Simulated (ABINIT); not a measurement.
Input of an ABINIT 10.8.3 (patched build) run:

The input run.abi:

```
# Datasets: one volume each
ndtset 7
getwfk -1
scalecart1 3*0.9795861087
scalecart2 3*0.9864848297
scalecart3 3*0.9932883884
scalecart4 3*1.0000000000
scalecart5 3*1.0066227096
scalecart6 3*1.0131594038
scalecart7 3*1.0196128224

# Pseudopotentials
pp_dirpath "./"
pseudos "Ta.upf, Ru.upf"

# Structure
acell 2.8669271063 2.8669271063 4.162423 Angstrom
rprim
     0.5769668843    -0.8167675400     0.0000000000
     0.5769668843     0.8167675400     0.0000000000
     0.0000000000     0.0000000000     1.0000000000
ntypat 2
znucl 73 44
natom 2
typat 1 2
xred
     0.5000000000     0.5000000000     0.5000000000
     0.0000000000     0.0000000000     0.0000000000
chkprim 0
chksymtnons 0
tolsym 1.0e-6

# Plane-wave basis
ecut 42.0

# k points
kptopt 1
ngkpt 10 10 7
nshiftk 1
shiftk 0.0 0.0 0.0

# Exchange and correlation
ixc -116133

# Bands and occupations
nband 19
occopt 3
tsmear 0.00183747

# SCF cycle
nstep 100
tolvrs 1.0e-10

# Output
iomode 3
prtwf 1
prtden 0
prteig 0
prtebands 0
enunit 2
```

Potentials or basis: PseudoDojo NC SR PBEsol v0.4.1 standard.

The run is started by

```sh
$ abinit run.abi > log 2>&1
```

Estimate the pressure derivative of the bulk modulus.

4.4.

What does it give for the bulk modulus at fixed shape and positions?

262 GPa.

Energy against volume, from the lowest point:
```tsv
volume (Å³/atom)	energy (meV/atom)
15.155	8.80
15.477	0.00
15.800	2.47
16.122	15.03
16.445	36.63
16.767	66.32
17.090	103.25
```

Caveat: pressures at fixed basis lie under the slope of the energies; the cell was scaled at fixed shape and fractional positions, which overstates the stiffness of a crystal with free parameters, most of all of layers and chains. The run has no spin-orbit coupling, so splittings on Ta are missing.

The PBEsol equation of state behind this (2 atoms in its input) took 26 min (wall time) on one thread of Arm Neoverse V1. The host was shared with other jobs, which can slow a run.
